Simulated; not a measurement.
**CaAlSiHO5: what a change does to the field gradients**

Base: an entry of the Crystallography Open Database (COD), ions relaxed with PBE at fixed cell.

Space group P2_12_12_1 (No. 19); a = 5.6830, b = 7.0550, c = 8.5420 Å.

```csv
site,Wyckoff,site symmetry,x,y,z
Ca,4a,1,0.0292,0.3629,0.6647
Al,4a,1,0.7436,0.2609,0.9954
Si,4a,1,0.5122,0.6202,0.8105
H,4a,1,0.0197,0.5255,0.9933
O17,4a,1,0.4895,0.4287,0.9295
O21,4a,1,0.5739,0.7891,0.9334
O25,4a,1,0.2657,0.6482,0.7111
O29,4a,1,0.7433,0.6122,0.6933
O33,4a,1,0.0047,0.3976,0.9349
```

One atom of each set is listed.

Level of theory: DFT, PBE, plane waves and PAW, scalar-relativistic, 420 eV cutoff, Γ-centred 4×3×3 k-points, Fermi–Dirac smearing 0.02 eV.

Task: Variant: atom 2 (Ca) replaced by Cd, ions relaxed, the cell held. What happens to the gradients (10²¹ V/m²)?

Result: 

```
site  atoms alike  V_zz base  η base  V_zz variant  η variant
 Ca2            1      -2.69    0.14      Cd -7.01       0.19
 Ca3            1      -2.69    0.14         -2.87       0.13
 Ca4            1      -2.69    0.14         -2.62       0.14
 Al6            1       2.46    0.93          2.39       0.87
 Al8            1       2.46    0.93          2.35       0.98
 Si9            1       2.07    0.91          2.14       0.87
Si10            1       2.07    0.91          2.00       0.99
Si11            1       2.07    0.91         -1.88       0.96
 H14            1       1.86    0.04          1.83       0.03
 H16            1       1.86    0.04          2.02       0.05
 O23            1       5.54    0.19          4.77       0.77
 O24            1       5.54    0.19          5.19       0.52
 O30            1       6.24    0.44          5.94       0.79
 O34            1       7.47    0.64          6.97       0.30
 O36            1       7.47    0.64          7.76       0.65
```

The largest change of V_zz along a kept axis among the elements kept is on O23, from 5.54 to 4.77. In per cent, |V_zz| changes by -3 to +7 on Ca, -5 to -3 on Al, -3 to +3 on Si, -2 to +9 on H, -14 to +4 on O (all sites that start above 0.5, bar those whose gradient vanishes or changes sign or whose main axis turns by over 40°). Where |V_zz| stays above 0.1 and the axes keep their order, η moves most on O30, from 0.44 to 0.79. On O23 V_xx and V_yy change places (or their axes turn by over 50°), so the two values of η hide a larger change. On Si11 the largest principal value lies along another axis in the second run, so the two V_zz can't be compared directly. The table leaves out 21 of the 36 sites, with |V_zz| up to 7.64; their tensors move by 1.14 at most along any direction. The statements above cover all sites. The number of symmetry-distinct sites goes from 9 to 36.

The Cd atoms stand 5.68 Å apart, so this is an ordered compound, not a dilute alloy.

For the variant: Without spin–orbit coupling (the program notes it for Cd) the gradients can shift by some per cent, and by up to a factor of two, as the program warns.

Of two timed runs behind this (inputs of 36 atoms), the shorter took 7.3 min of wall time and the longer 9 min, on one thread of Arm Neoverse V1. Launch command: `dft run input.yaml --threads 1 --pin off --max-ram 3072MiB --backend cpu --events-out ev --progress --plain --runs-dir out`. The hosts were shared, and the program was a development build.
